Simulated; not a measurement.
LaSF

Level of theory: DFT, HSE06, scalar-relativistic, no spin polarisation; plane waves to 420 eV with PAW datasets, Γ-centred 4×4×4 mesh, 0.05 eV Gaussian smearing; PAW files: the program's generated set soft_2.

```xyz
6
Lattice="4.0393 0.0000 0.0000 0.0000 4.0393 0.0000 0.0000 0.0000 6.9855" Properties=species:S:1:pos:R:3 pbc="T T T"
La    2.0196    0.0000    1.6112
La    0.0000    2.0196    5.3743
S     2.0196    0.0000    4.5407
S     0.0000    2.0196    2.4448
F     0.0000    0.0000    0.0000
F     2.0196    2.0196    0.0000
```

The chain of runs began from a cell as deposited in COD, expanded in volume.

Task: Which orbitals make up the states within about 0.6 eV of each band edge?

Result: Valence edge: S 3p 85 %. Conduction edge: La 5d 89 %, La 4f 9 %. Shares are among the projected shells; the gap is 2.37 eV.

Density of states (tetrahedra, averaged over 0.4 eV; states/eV per cell of 6 atoms; energy in eV from the Fermi level; projections on Löwdin-orthogonalised atomic orbitals, summed over sites):

```tsv
E	total	La 4f	S 3p	La 5d	F 2p	La 6s
-4.05	0.4	0.0	0.3	0.1	0.0	0.0
-3.65	7.1	0.1	5.1	1.1	0.3	0.3
-3.25	2.0	0.0	1.5	0.3	0.1	0.0
-2.85	4.0	0.1	3.0	0.7	0.1	0.1
-2.45	5.9	0.1	4.3	1.0	0.2	0.1
-2.05	6.7	0.2	5.4	0.7	0.2	0.1
-1.65	3.1	0.1	2.6	0.2	0.1	0.0
-1.25	0.8	0.0	0.7	0.0	0.0	0.0
-0.85	0.0	0.0	0.0	0.0	0.0	0.0
-0.45	0.0	0.0	0.0	0.0	0.0	0.0
-0.05	0.0	0.0	0.0	0.0	0.0	0.0
0.35	0.0	0.0	0.0	0.0	0.0	0.0
0.75	0.0	0.0	0.0	0.0	0.0	0.0
1.15	0.0	0.0	0.0	0.0	0.0	0.0
1.55	0.0	0.0	0.0	0.0	0.0	0.0
1.95	0.1	0.0	0.0	0.1	0.0	0.0
2.35	0.3	0.1	0.0	0.2	0.0	0.0
2.75	0.7	0.1	0.0	0.4	0.0	0.0
3.15	1.4	0.3	0.0	0.9	0.0	0.0
3.55	2.8	0.8	0.1	1.6	0.0	0.0
3.95	6.4	2.3	0.1	3.3	0.1	0.1
4.35	13.9	8.2	0.2	4.6	0.1	0.1
4.75	36.2	31.4	0.2	3.7	0.1	0.1
```

Formal charges La³⁺, S²⁻, F⁻ balance and leave closed shells on every ion, so a band insulator is expected, and the gap is 2.37 eV.

Crossing the gap moves an electron from the anion's filled p shell to the metal's empty orbitals, as in polar semiconductors.

Scalar-relativistic only: spin–orbit splittings of the heavy atoms' levels are missing.

Run time: the HSE06 single point behind this (6 atoms in its input) took 7.2 min of wall time on 4 threads of Arm Neoverse V1, with a peak memory of 2.3 GiB. Command: `dft run input.yaml --threads 4 --pin off --max-ram 8192MiB --backend cpu --events-out ev --progress --plain --runs-dir out`. The host was shared with other jobs. The program was a development build.
